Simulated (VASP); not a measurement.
Set up this calculation in VASP 6.6.1, as the native input.

```
Task                   : single point
Functional             : PBE
Dispersion             : D3(BJ)
Potentials or basis    : VASP PAW PBE potentials, release 64 (Ti_sv, Ru_pv)
Cutoff                 : 520 eV
k mesh                 : 18 × 18 × 18
Occupations            : gaussian, width 0.1 eV
Spin                   : no spin polarisation
Dipole correction      : no
Further INCAR settings : ALGO = Normal; EDIFF = 1e-06; NBANDS = 20
```

The structure of TiRu lies in POSCAR:

```
TiRu
1.0
    3.0465294171      0.0000000000      0.0000000000
    0.0000000000      3.0465294171      0.0000000000
    0.0000000000      0.0000000000      3.0465294171
Ti Ru
1 1
Direct
    0.0000000000      0.0000000000      0.0000000000
    0.5000000000      0.5000000000      0.5000000000
```

The cell comes from a database or a generator and needn't be the stable form of this composition.

The input as run:

INCAR

```
PREC     = Accurate       # precision mode
ENCUT    = 520            # plane-wave cutoff, eV
EDIFF    = 1E-6           # SCF threshold, eV
ISMEAR   = 0              # smearing method
SIGMA    = 0.1            # smearing width, eV
LREAL    = False          # projectors in reciprocal space
LASPH    = True           # aspherical terms in the spheres
NELM     = 80             # most SCF steps
ALGO     = Normal         # electronic algorithm
ISIF     = 2              # what is computed and relaxed
LWAVE    = False          # write WAVECAR
LCHARG   = True           # write CHGCAR
GGA      = PE             # functional
IVDW     = 12             # dispersion correction
LELF     = True           # ELF
LVHAR    = True         
NBANDS   = 20             # bands
```

KPOINTS

```
regular mesh
0
Gamma
  18 18 18
```

Potentials or basis: VASP PAW PBE potentials, release 64 (Ti_sv, Ru_pv).

Run with:

```bash
$ cat potpaw_PBE.64/Ti_sv/POTCAR potpaw_PBE.64/Ru_pv/POTCAR > POTCAR
$ mpirun -np 1 vasp_std > vasp.out
```

It gave:

- Pressure: -0.2 GPa
- Band gap on the k mesh: none (metal or under the smearing width)
- Dispersion energy per atom: -0.662 eV

Caveat: pairwise dispersion overbinds metals, which lowers pressure and volume.

It took 58 s on 1 thread of AMD EPYC 9R45 96-Core Processor (Zen 5) (shared host), peak memory 0.22 GiB.
